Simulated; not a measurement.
# NaF across functionals

```
Na F
1.0
     0.00000    2.32330    2.32330
     2.32330    0.00000    2.32330
     2.32330    2.32330    0.00000
Na F
1 1
Direct
  0.00000 0.00000 0.00000
  0.50000 0.50000 0.50000
```

Atoms are numbered in the order listed.

The structure is an experimental refinement, used without relaxation.

One fixed cell is solved with several functionals by LAPW (all electrons), scalar-relativistically. A positive pressure means that the functional wants a larger cell.

Settings: a Γ-centred 10×10×10 k mesh, Fermi–Dirac smearing of 0.02 eV, basis error target 0.5 meV/atom, no spin polarisation.

(1) One of the runs gave P (GPa) = -0.52, gap over the k mesh and a high-symmetry path (eV) = 6.13, lowest level at Γ above −25 eV, from the valence-band top or, without a gap, the Fermi level (eV) = -19.03. Which setting was it?
A. LDA
B. PBE
C. r²SCAN
D. PBEsol

Answers

(1) D. The full set:
```csv
setting,P (GPa),gap over the k mesh and a high-symmetry path (eV),"lowest level at Γ above −25 eV, from the valence-band top or, without a gap, the Fermi level (eV)"
PBE,1.72,6.27,-19.15
LDA,-4.61,5.92,-18.80
PBEsol,-0.52,6.13,-19.03
r²SCAN,-1.72,7.09,-20.28
```

Run times: 4 timed runs behind this (inputs of 2 atoms) took 5.5 to 7.8 s of wall time each, on one thread (processor not recorded). Launch command of the longest: `dft run input.yaml --threads 1 --pin off --max-ram 2048MiB --backend cpu --events-out ev --progress --plain --runs-dir out`. The program was a development build.
